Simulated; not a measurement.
# What is wrong with this input? (TiAl$_{2}$)

Someone meant to compute TiAl$_{2}$ with PBE, plane waves and PAW and wrote this input.

```yaml
crystal:
  lattice:
    - [1.97955, -6.0472, 0.0]
    - [1.97955, 6.0472, 0.0]
    - [0.0, 0.0, 4.0315]
  atoms:
    - { symbol: Ti, position: [0.649, 0.351, 0.0] }
    - { symbol: Ti, position: [0.351, 0.649, 0.0] }
    - { symbol: Al, position: [0.0, 0.0, 0.0] }
    - { symbol: Al, position: [0.824, 0.176, 0.5] }
    - { symbol: Al, position: [0.176, 0.824, 0.5] }
    - { symbol: Al, position: [0.5, 0.5, 0.5] }
basis:
  ecutwfc: 420
kpoints:
  mp_grid: { grid: [10, 10, 10] }
hamiltonian:
  xc: pbe
scf:
  occupations: { method: fixed }
output:
  forces: true
  stress: true
  eigenvalues: true
```

Command:

```bash
dft run input.yaml --threads 1 --pin off --max-ram 2560MiB --backend cpu --events-out ev --progress --plain --runs-dir out
```

The program printed (HF is the Harris–Foulkes energy, dr2 the density residual in eV):

```text
Pseudopotential: Ti, paw, valence charge 12, recommended cutoff 420 eV (normal)
Pseudopotential: Al, paw, valence charge 3, recommended cutoff 420 eV (normal)
Crystal: 6 atoms, lattice volume = 96.520 Å³
Basis set: ecut = 420 eV, 1899 PW (Γ), exchange–correlation on 90×90×54 points (8 copies of the dense FFT grid, shifted against one another)
Bands: 24, of which v1, the nominal top of the filled ones, is band 18 counted from 1 (17 counted from 0)
Symmetry: 8 space group operations
Space group: Cmmm (ITA 65), of the structure as read, at distance tolerance 4.6e-5 Å
k-points: 186 of 1000
Initial density: superposition of atomic densities, corrected by the library's trained network
SCF iter   1: HF=-7151.710389 eV  Δρ=3.29e-3  dr2=6.28e-3
SCF iter   2: HF=-7151.709456 eV  Δρ=1.76e-3  dr2=1.73e-3
SCF iter   3: HF=-7151.709517 eV  Δρ=6.86e-4  dr2=6.51e-4
SCF iter   4: HF=-7151.709428 eV  Δρ=1.91e-4  dr2=2.87e-5
SCF iter   5: HF=-7151.709623 eV  Δρ=4.69e-5  dr2=2.15e-6
SCF iter   6: F=-7151.709623 eV  HF=-7151.709623 eV  Δρ=6.61e-6  dr2=3.11e-8
SCF 1 converged in 6 iterations: F = -7151.709623 eV  dr2 = 3.11e-8
SCF converged after 6 iterations
Free energy (F): -7151.709623 eV
E sigma→0 (E₀):  -7151.709623 eV
Fermi energy:    10.623653 eV
--- Forces (eV/Å), atoms counted from 1 ---
  atom   1  Ti    -0.00000000    -0.72248922     0.00000000
  atom   2  Ti     0.00000000     0.72248922     0.00000000
  atom   3  Al    -0.00000000     0.00000000     0.00000000
  atom   4  Al     0.00000000    -0.17495244     0.00000000
  atom   5  Al    -0.00000000     0.17495244     0.00000000
  atom   6  Al    -0.00000000    -0.00000000     0.00000000
--- Stress (GPa, compression-positive) ---
        0.983181      -0.000000       0.000000
       -0.000000       0.781158       0.000000
        0.000000       0.000000      -1.372933
  P = ⅓ Tr σ = 0.1305 GPa (1.305 kbar)
```

Task: What is the cause?
A. Too few SCF iterations allowed
B. A Hubbard U on a species that isn't in the cell
C. An unconverged density accepted at the iteration limit
D. Lattice vectors in bohr read as angstrom
E. Fixed occupations on a metal

Result: E. Bands cross the Fermi level, so no fixed count of filled bands holds at every k-point. The cure is a smearing.

Fix:

```diff
 scf:
-  occupations: { method: fixed }
+  occupations: { method: gaussian, width: 0.1 }
```

The mended run converges, with a largest force of 0.887 eV/Å, no gap. The faulty run's energy lay 18.4 meV per atom higher. The faulty run also carried warnings: band overlap at count; metallic iterate.

The mended run took 49 s on 1 thread of Intel(R) Xeon(R) Processor @ 2.50GHz (Skylake/Cascade Lake) (shared host), peak memory 0.61 GiB.